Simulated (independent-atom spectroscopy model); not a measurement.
Calculated for a thin film: kinematic factor at the mean atomic weight, Rutherford cross section in the laboratory frame with L'Ecuyer screening, area = atoms × cross section. Energy loss, isotope splitting and nuclear resonances are left out, resolution is ideal, and atoms about as light as the ion give no peak. Conditions: 1.5 MeV ⁴He ions, scattering angle 165°.

**Question.** Every element of the compound shows at least one peak. Which elements are present, and in what ratio?

| energy (keV) | relative intensity |
| --- | --- |
| 853 | 18.3 |
| 1126 | 100.0 |

In this model the signal per atom, relative to the largest, is 0.305 for the peak at 853, 1.00 for the peak at 1126.

**Answer.** Mn₅Si₃. Assignments: 853 Si, 1126 Mn. Intensity over signal per atom gives Si 18.3/0.305 ≈ 60, Mn 100.0/1.00 ≈ 100, in the ratio 3 : 5.
